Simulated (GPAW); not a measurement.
BaFeO3:

```
Ba Fe O
1.0
     4.02000    0.00000    0.00000
     0.00000    4.02000    0.00000
     0.00000    0.00000    4.02000
Ba Fe O
1 1 3
Direct
  0.00000 0.00000 0.00000
  0.50000 0.50000 0.50000
  0.50000 0.00000 0.50000
  0.00000 0.50000 0.50000
  0.50000 0.50000 0.00000
```

Base run:

- Program: GPAW 26.7.0
- Functional: PBEsol
- Potentials or basis: PAW data sets generated in the run's folder for this functional
- Cutoff: 800 eV
- Basis: pw
- k mesh: 6 × 6 × 6
- Occupations: fermi-dirac, width 0.05 eV
- Spin: collinear spin, ferromagnetic start
- Starting moments: [0.0, 3.0, 0.0, 0.0, 0.0] μB
- Hubbard terms: Fe d U = 2 eV

Its results: pressure -8.1 GPa; net moment 4.08 μB per cell; site moments Ba +0.01; Fe +3.57; O +0.09 μB.

Q: The run is repeated on the same cell with these changes: hubbard terms from Fe d U = 2 eV to Fe d U = 3 eV. What comes out?

A: Pressure -6.8 GPa; net moment 4.14 μB per cell; site moments Ba +0.01; Fe +3.74; O +0.07 μB.

Caveats: a cell with one magnetic atom can't hold antiferromagnetic order, which such compounds often take.

Not every run made on this cell is shown here.

Cost: of two timed runs behind this (PBEsol+U band structure; inputs of 5 atoms), the shorter needed 3.1 min of wall time and the longer 3.4 min, on one thread of Intel Xeon 6975P-C (Granite Rapids). The hosts were shared with other jobs, which can slow a run.
